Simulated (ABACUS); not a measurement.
**Ba2N under changes of volume**

One of the cells (34.327 Å³/atom); the others are scaled copies at fixed shape and fractional positions:

```xyz
3
Lattice="2.0010 1.1553 7.4248 -2.0010 1.1553 7.4248 0.0000 -2.3105 7.4248" Properties=species:S:1:pos:R:3 pbc="T T T"
Ba    0.0000    0.0000   16.3390
Ba    0.0000    0.0000    5.9355
N     0.0000    0.0000    0.0000
```

| Property | Result |
| --- | --- |
| Program | ABACUS 3.10.1 |
| Functional | PBE |
| Potentials or basis | PseudoDojo NC SR 0.4.1 PBE standard |
| Cutoff | 1143 eV |
| Density cutoff | 4572 eV |
| Basis | plane waves |
| k mesh | 8 × 8 × 8 |
| Occupations | fermi-dirac, width 0.05 eV |
| Spin | no spin polarisation |

| volume (Å³/atom) | energy over the lowest point (meV/atom) | pressure (GPa) | largest force (eV/Å) |
| --- | --- | --- | --- |
| 32.926 | 19.49 | 2.6 | 0.330 |
| 33.627 | 9.93 | 1.8 | 0.200 |
| 34.327 | ? | ? | ? |
| 35.028 | 0.46 | 0.4 | 0.028 |
| 35.729 | 0.00 | -0.2 | 0.135 |

**Question.** What does the run at 34.327 Å³/atom give?

**Answer.** Energy over the lowest point 3.68 meV/atom; pressure 1.0 GPa; largest force 0.082 eV/Å.

Worked out: A Birch-Murnaghan fit of order 2 (a polynomial in V^(-2/3)) to the other rows has its minimum at 35.51 Å³/atom with B0 = V·E''(V) = 30 GPa at fixed shape and positions, which overstates the stiffness. It gives 3.69 meV/atom at 34.327 Å³/atom, against the run's 3.68, and -dE/dV = 1.1 GPa, against 1.0.

Energies are extrapolated to zero smearing.

Caveats: this release of the barium file is off.

Run times: 5 timed runs behind this (PBE equation of state; inputs of 3 atoms) took 4.1 to 5.5 min of wall time each (median 4.7 min), on 4 MPI ranks of Intel Xeon Platinum 8488C (Sapphire Rapids). Launch command: `OMP_NUM_THREADS=1 mpirun -np 4 abacus > log`. The hosts were shared with other jobs.
